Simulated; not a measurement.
# Gap bowing between SiC and SnC

Plane-wave DFT, PBE, scalar-relativistic PAW potentials, cutoff 420 eV, no spin-orbit coupling; no spin polarisation. Sn takes a share x of the Si sites in ordered cells of 12 atoms, both ends in space group P6_3mc; cell and atoms relaxed, the order of lowest energy found at each x, Kohn–Sham gaps over the whole zone.

```csv
x,space group,V (Å³/atom),gap (eV)
0.000,P6_3mc,10.503,2.307
0.333,Cmc2_1,12.154,2.408
0.500,Cm,?,?
0.667,Cmc2_1,14.130,2.098
0.833,P31m,15.259,1.332
1.000,P6_3mc,16.420,0.798
```

Fit the bowing parameter and predict the missing row.

With E_g(x) = (1 − x)E_A + xE_B − b x(1 − x), the given alloys yield b = -2.72 eV at x = 0.333, -3.59 eV at x = 0.667, -2.03 eV at x = 0.833; least squares gives b = -2.97 eV. At x = 0.500 the line stands at 1.552 eV and the fit at 2.295 eV; the run gave 2.212 eV. The miss is 82 meV: this row alone gives b = -2.64 eV, so one b doesn't serve. Each small cell has its own order, and the band or valley that sets the gap can change along the series. Gaps above the line (negative b) as a rule mean that the lowest valley changes along the series, and each valley then needs a fit of its own. Another order at x = 0.500 has a gap of 1.642 eV against 2.212 eV, so the order alone moves the gap by 0.57 eV. A linear mix of volumes gives 13.462 Å³/atom against 13.131 (-2.5 %).

Cost: about 35 core-minutes for the runs cited, on Intel Xeon Platinum 8259CL (Skylake/Cascade Lake) (shared hosts).